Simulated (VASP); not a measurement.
Crystal: MgSiP2.

```xyz
8
Lattice="-2.8605 2.8605 5.0475 2.8605 -2.8605 5.0475 2.8605 2.8605 -5.0475" Properties=species:S:1:pos:R:3 pbc="T T T"
P     1.4303   -1.3158    3.7856
P     1.3158    1.4302    6.3094
P     1.4303    4.1763   -1.2619
P     1.5447    1.4303    1.2619
Si    0.0000    2.8605    2.5238
Si    0.0000    0.0000    0.0000
Mg    2.8605    0.0000    2.5238
Mg    0.0000    0.0000    5.0475
```

Base run:

```yaml
Program: VASP 6.6.1
Functional: PBE
Potentials_or_basis: VASP PAW PBE potentials, release 64 (P, Si, Mg)
Cutoff: 520 eV
k_mesh: 8 × 8 × 8
Occupations: gaussian, width 0.02 eV
Spin: no spin polarisation
```

Its results: band gap on the k mesh 0.71 eV, indirect (least direct gap 0.75 eV); pressure 3.1 GPa; largest force 4.006 eV/Å.

**Question.** The run is repeated on the same cell with these changes: functional from PBE to LDA; potentials or basis from VASP PAW PBE potentials, release 64 (P, Si, Mg) to VASP PAW LDA potentials, release 64 (P, Si, Mg). What comes out?

**Answer.** Band gap on the k mesh 0.60 eV, indirect (least direct gap 0.61 eV); pressure -0.5 GPa; largest force 3.869 eV/Å.

Caveats: forces of over 1 eV/Å show positions far from the minimum, so gaps and moduli don't describe the material at rest.

Wall-clock times with 8 atoms in the input: LDA band structure, 6.5 min; PBE band structure, 6.5 min. They ran on 2 MPI ranks of Intel Xeon Platinum 8375C (Ice Lake). Launch command: `mpirun -np 2 vasp_std > vasp.out`. This isn't a like-for-like benchmark. The hosts were shared with other jobs, which can slow a run.
